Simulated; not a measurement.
# SnF4 (I4/mmm) at 4 levels of theory

One geometry, relaxed with PBE; plane waves with PAW potentials, scalar-relativistic. No spin polarisation. Gaps are the least over mesh and band path; pressure is positive in compression, and isn't given for hybrids.

```yaml
crystal:
  lattice:
    - [-2.08022, 2.08022, 4.36375]
    - [2.08022, -2.08022, 4.36375]
    - [2.08022, 2.08022, -4.36375]
  atoms:
    - { symbol: Sn, position: [0.00000, 0.00000, 0.00000] }
    - { symbol: F, position: [0.21760, 0.21760, 0.00000] }
    - { symbol: F, position: [0.78240, 0.78240, 0.00000] }
    - { symbol: F, position: [0.50000, 0.00000, 0.50000] }
    - { symbol: F, position: [0.00000, 0.50000, 0.50000] }
```

```tsv
level	cutoff (eV)	k mesh	gap (eV)	pressure (GPa)
PBE	420	8×8×8	3.25	0.0
```

Problem. What comes out on the same cell with r2SCAN, HSE06, LDA?

Solution.
| level | cutoff (eV) | k mesh | gap (eV) | pressure (GPa) |
| --- | --- | --- | --- | --- |
| r2SCAN | 500 | 8×8×8 | 3.97 | -5.2 |
| HSE06 | 420 | 6×6×6 | 5.40 | - |
| LDA | 420 | 8×8×8 | 3.03 | -7.1 |

The cell holds layers, chains or molecules and no dispersion correction was added, so their binding is poorly described.

It was relaxed from a cell as deposited in COD.

Wall time of the runs with 5 atoms in the input, where recorded: PBE cell relaxation, 41 s; LDA single point, 61 s; PBE single point, 61 s; r2SCAN single point, 95 s; HSE06 single point, 18 min. They ran on one thread of Arm Neoverse V2. Each time covers all that its run computed. The hosts were shared with other jobs. The program was a development build.
